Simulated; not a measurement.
# ZnCdSe2, space group R3m: the levels without and with spin-orbit coupling

Program: an electronic-structure code through its Python package.

Input file `zncdse2.cif`:
```cif
data_ZnCdSe2
_cell_length_a 7.334351
_cell_length_b 7.334351
_cell_length_c 7.334351
_cell_angle_alpha 33.47951
_cell_angle_beta 33.47951
_cell_angle_gamma 33.47951
_symmetry_space_group_name_H-M 'P 1'
_symmetry_Int_Tables_number 1
loop_
_symmetry_equiv_pos_as_xyz
'x, y, z'
loop_
_atom_site_label
_atom_site_type_symbol
_atom_site_fract_x
_atom_site_fract_y
_atom_site_fract_z
Zn1 Zn    0.499804    0.499804    0.499804
Cd2 Cd    0.000828    0.000828    0.000828
Se3 Se    0.130346    0.130346    0.130346
Se4 Se    0.619022    0.619022    0.619022
```

`run_soc.py`:
```python
# -*- coding: utf-8 -*-
'''Levels of ZnCdSe2 without and with spin-orbit coupling.'''

import warnings

import dft as az
from ase.io import read

XC = 'pbesol'
KMESH = (6, 6, 6)
OCCUPATIONS = 'Fixed'
SCF_TOL = 1e-09


def main():
    warnings.simplefilter('ignore', az.DeckWarning)

    atoms = read('zncdse2.cif')
    xtal = az.Crystal.from_ase(atoms)

    base = (
        xtal.calculation()
        .functional(XC)
        .kpoints(mesh=KMESH)
        .occupations(OCCUPATIONS)  # no smearing
        .scf(tolerance=SCF_TOL)
        .band_table()  # levels at the mesh points
    )
    for label, variant in (('scalar-relativistic', base), ('spin-orbit', base.spin(soc=True))):
        rep = variant.run(threads=1, pin='off').report
        zero = rep['band_edges_ev'][0] if rep.get('band_edges_ev') else rep['fermi_energy_ev']
        near = [round(e - zero, 3) for e in rep['eigenvalues_ev'][0] if abs(e - zero) < 4]
        print(label)
        print('  band edges (eV):', [round(e, 3) for e in rep.get('band_edges_ev') or []] or 'none reported')
        print('  levels at k =', rep['kpoints_frac'][0], 'within 4 eV of the zero:', near)


if __name__ == '__main__':
    main()
```

Output of `python run_soc.py`:
```text
scalar-relativistic
  band edges (eV): [6.413, 6.923]
  levels at k = [0.0, 0.0, 0.0] within 4 eV of the zero: [-0.864, -0.864, -0.124, -0.0, 0.0, 0.51, 2.286]
spin-orbit
  band edges (eV): [6.538, 6.925]
  levels at k = [0.0, 0.0, 0.0] within 4 eV of the zero: [-1.111, -1.111, -0.876, -0.876, -0.42, -0.42, -0.082, -0.082, -0.0, 0.0, 0.387, 0.387, 2.162, 2.162]
```

What to keep in mind:
- The structure comes from a database of computed cells and needn't be a stable or known phase.
- Gaps and levels are Kohn-Sham values on a finite set of k-points.
- With spin-orbit coupling each level holds one electron and, with inversion or at time-reversal points, comes in pairs; a window in energy can cut a split set.
- Run time: 2.2 min on 1 thread of Arm Neoverse V1, on a shared host, peak memory 1 GiB.
